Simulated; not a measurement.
# NaMgF3: which input changes reach the field gradients?

Cell: a structure deposited in the COD (listed for 4.0 GPa and 1273 K), whose atoms a relaxation with PBE at fixed cell left in place.

```
CELL_PARAMETERS angstrom
3.87600 0.00000 0.00000
0.00000 3.87600 0.00000
0.00000 0.00000 3.87600
ATOMIC_POSITIONS crystal
Na 0.00000 0.00000 0.00000
Mg 0.50000 0.50000 0.50000
F 0.50000 0.50000 0.00000
F 0.00000 0.50000 0.50000
F 0.50000 0.00000 0.50000
```

Sites (sets of like atoms) are named by element and the number of their first atom in this list.

Reference run. Computed with an electronic-structure code: DFT, PBE, plane waves and PAW, scalar-relativistic, 420 eV cutoff, Γ-centred 5×5×5 k-points, Fermi–Dirac smearing 0.02 eV.

It gives V_zz (10²¹ V/m²) F 3.05 (η 0.00), among others. Each of these runs changes the input as listed (caps on SCF iterations aside):

A. basis.ecutwfc: not typed → 18.4 Ry
B. scf.algorithm: not typed → density_mixing; scf.n_extra_bands: not typed → 2

Question: Which of these changes matter for the gradients?

Answer: 

```json
{"run": "A", "F V_zz (η)": "2.59 (0.00)", "largest change of a gradient tensor, all atoms": "0.45", "note": "converged; cutoff below the recommended one"}
{"run": "B", "F V_zz (η)": "3.05 (0.00)", "largest change of a gradient tensor, all atoms": "0.00", "note": "converged"}
```

Run A moves them most, on F (V_zz from 3.05 to 2.59).

On the reference run: At this cell the principal stresses reach 5 GPa in size with PBE, which can matter for small gradients. This high-symmetry form of NaMgF3 is unstable when cold, to tilts of the octahedra. The symmetry of the cell holds that distortion back, wholly or in part, and it would change the field gradients, the more the larger the distortion.

Time and hardware: 3 timed runs behind this (inputs of 5 atoms) took 1.8 to 2.3 s of wall time each, on one thread of Arm Neoverse V2. Launch command: `dft run input.yaml --threads 1 --pin off --max-ram 3072MiB --backend cpu --events-out ev --progress --plain --runs-dir out`. The hosts were shared, so the times are rough. The program was a development build.
